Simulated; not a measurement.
## Computed properties of ScCuS₂

```yaml
crystal:
  lattice:
    - [3.73330, 0.00000, 0.00000]
    - [-1.86665, 3.23313, 0.00000]
    - [0.00000, 0.00000, 6.09800]
  atoms:
    - { symbol: Sc, position: [0.00000, 0.00000, 0.00000] }
    - { symbol: Cu, position: [0.33333, 0.66667, 0.41260] }
    - { symbol: S, position: [0.33333, 0.66667, 0.77600] }
    - { symbol: S, position: [0.66667, 0.33333, 0.25420] }
```

Atom numbers follow the list: Sc1, Cu2, S3, S4.

The cell is COD entry 1527295, as deposited and not checked against the literature; nothing was relaxed.

Levels of theory: DFT, PBE, all-electron LAPW, scalar-relativistic; DFT, PBE, PAW with the program's default frozen-core files, scalar-relativistic.

For LAPW: a Γ-centred 10×10×6 k mesh, Fermi–Dirac smearing of 0.05 eV, basis error target 1 meV/atom, no spin polarisation. PAW takes a cutoff of 420 eV at this cell. The runs share mesh, smearing and spin set-up. Values come from LAPW unless marked.

```json
{
 "Largest force": "0.408 eV/Å on Cu2",
 "Löwdin charges (with 0.24 e of the cell spilling out of the atomic basis, so their sizes and signs hang on that basis)": "Sc1 0.80, Cu2 0.66, S3 -0.56, S4 -0.67 e",
 "Bader charges (from the PAW run)": "Sc1 +1.76, Cu2 +0.51, S3 -1.12, S4 -1.15 e",
 "Volume per atom": "18.40 Å³",
 "Pressure at this cell": "0.06 GPa"
}
```

(1) Give the computed value. Smallest direct gap on the path.

(2) Predict this quantity. Band gap.

## Answers

(1) 1.55 eV.

(2) 0.87 eV, indirect from Γ to L (0.5, 0, 0.5).

Cost: of two timed runs behind this (inputs of 4 atoms), the shorter needed 50 s of wall time and the longer 2.4 min, on one thread (processor not recorded). The program was a development build.
